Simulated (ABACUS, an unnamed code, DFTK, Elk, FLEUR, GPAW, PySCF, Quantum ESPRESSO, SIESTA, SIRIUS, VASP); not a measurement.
# One calculation of BP, 12 ways

```xyz
2
Lattice="0.0000 2.2690 2.2690 2.2690 0.0000 2.2690 2.2690 2.2690 0.0000" Properties=species:S:1:pos:R:3 pbc="T T T"
P     3.4035    3.4035    3.4035
B     0.0000    0.0000    0.0000
```

Alike in all runs: functional PBEsol; k mesh 10 × 10 × 10; occupations fermi-dirac, width 0.05 eV; no spin polarisation; no spin-orbit coupling. Pressure is positive in compression and, in plane waves, holds the error of the finite cutoff.

```tsv
program and potentials	plane-wave cutoff (eV)	notes	band gap (eV)	pressure (GPa)
SIRIUS, all-electron FP-LAPW, apw+lo standard	-	-	1.14	-
DFTK, PseudoDojo SR PBEsol 0.4.1 standard (PBEsol)	1034	-	1.14	-1.91
ABACUS, PseudoDojo NC SR 0.4.1 PBEsol standard, plane waves	1034	-	1.14	-1.91
Elk, all-electron APW+lo, large basis	-	-	1.14	-
SIRIUS, PseudoDojo 0.4.1 PBEsol standard (scalar relativistic)	1054	-	1.14	-1.90
PySCF, DZVP-MOLOPT-SR/GTH-PBE (potentials made for PBE)	-	atomic basis; potentials made for PBE	1.16	-
VASP, PBE PAW files B, P, 520 eV	520	potentials made for PBE	1.13	-1.86
Quantum ESPRESSO, GBRV 1.5 PBEsol	612	-	1.14	-1.91
SIESTA, files PseudoDojo sr-pbesol-0.4.1-standard, DZP (energy shift 0.003 Ry)	-	atomic basis	1.16	1.54
FLEUR, all-electron, FLAPW	-	-	1.14	-
unnamed code, all-electron LAPW, scalar-relativistic	-	-	1.14	-2.01
GPAW, PAW data sets generated for this functional	800	-	1.14	-1.74
```

The band gap spans 1.13 (VASP, PBE PAW files B, P, 520 eV) to 1.16 eV (PySCF, DZVP-MOLOPT-SR/GTH-PBE (potentials made for PBE)), with all-electron results at 1.14. The pressure spans -2.01 (unnamed code, all-electron LAPW, scalar-relativistic) to 1.54 GPa (SIESTA, files PseudoDojo sr-pbesol-0.4.1-standard, DZP (energy shift 0.003 Ry)), with all-electron results at -2.01. The pressure on the cell as given of SIESTA, files PseudoDojo sr-pbesol-0.4.1-standard, DZP (energy shift 0.003 Ry) lies far from the others; the cause wasn't traced. The gap is indirect and read on the mesh alone. Rows in atomic bases carry the error of their basis and grid, which can be large.

The functional is the same throughout but for its coding, so the spread measures potentials, basis and numerics; runs on potential files found faulty are left out.

The gap of BP is almost insensitive to the choice of potential or basis, as expected for light elements whose bonding involves only s and p valence electrons. Boron and phosphorus differ little in electronegativity, so the bonds are largely covalent and the indirect gap resembles that of silicon or diamond more than that of a polar compound. The agreement between programs doesn't make the gap physically accurate: it lies well below the experimental one, mainly because a semilocal functional lacks the derivative discontinuity in its exchange-correlation potential.

Every printed pressure except SIESTA's is negative, which means that the cell is slightly stretched relative to the PBEsol equilibrium and would contract on relaxation. SIESTA's opposite sign probably reflects its compact atomic basis or real-space grid rather than the pseudopotentials, since plane-wave runs with the same PseudoDojo family give -1.91 and -1.90 GPa. Its gap stays close to the rest, presumably because errors in the total energy that vary with volume affect the stress much more than they affect differences between band energies.

Run times: PBEsol single point in Quantum ESPRESSO, 5.7 s on 2 MPI ranks. The hosts were shared. The version of Quantum ESPRESSO was 7.5.
